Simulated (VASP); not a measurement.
Here is a VASP 6.6.1 calculation.

POSCAR

```
AlAs
1.0
    0.0000000000      2.8304000000      2.8304000000
    2.8304000000      0.0000000000      2.8304000000
    2.8304000000      2.8304000000      0.0000000000
As Al
1 1
Direct
    0.7500000000      0.7500000000      0.7500000000
    0.0000000000      0.0000000000      0.0000000000
```

INCAR.step1

```
  ALGO = Fast
  EDIFF = 1E-8
  ENCUT = 520
  GGA = PE
  ISMEAR = 0
  LASPH = True
  LCHARG = False
  LREAL = False
  LWAVE = True
  NELM = 80
  PREC = Accurate
  SIGMA = 0.01
```

File INCAR.step2:

```
  ALGO = Exact
  EDIFF = 1E-8
  ENCUT = 520
  GGA = PE
  ISMEAR = 0
  ISTART = 1
  LASPH = True
  LCHARG = False
  LOPTICS = True
  LREAL = False
  LWAVE = True
  NBANDS = 276
  NELM = 1
  PREC = Accurate
  SIGMA = 0.01
```

INCAR.step3

```
  ALGO = EVGW0
  EDIFF = 1E-8
  ENCUT = 520
  ENCUTGW = 260
  GGA = PE
  ISMEAR = 0
  ISTART = 1
  LASPH = True
  LCHARG = False
  LREAL = False
  LWAVE = False
  NBANDS = 276
  NBANDSGW = 12
  NELMGW = 1
  NOMEGA = 72
  PREC = Accurate
  PRECFOCK = Fast
  SIGMA = 0.01
```

The input KPOINTS:

```
k-points
0
Gamma
  5 5 5
```

Potentials or basis: VASP PAW PBE potentials, release 64 (As_GW, Al_GW).

Launch:

```console
$ cat potpaw_PBE.64/As_GW/POTCAR potpaw_PBE.64/Al_GW/POTCAR > POTCAR
$ cp INCAR.step1 INCAR
$ mpirun -np 1 vasp_std > vasp.out
$ cp INCAR.step2 INCAR
$ mpirun -np 1 vasp_std > vasp.out
$ cp INCAR.step3 INCAR
$ mpirun -np 1 vasp_std > vasp.out
```

(1) What does it give for the quasiparticle gap?

(2) What does it give for the least direct quasiparticle gap?

(3) What does it give for the band gap on the k mesh, mean-field level?

Answers

(1) 2.32 eV.

(2) 3.06 eV.

(3) 1.64 eV, indirect (least direct gap 2.04 eV).

Caveat: bands, screening cutoff and mesh are small and nothing is extrapolated, so the quasiparticle values aren't converged; an odd mesh through Γ misses points on the zone boundary, where band edges often lie.

The VASP run behind this (2 atoms in its input) needed 8.1 min of wall time on one MPI rank of Intel Xeon 6975P-C (Granite Rapids). The host was shared with other jobs.
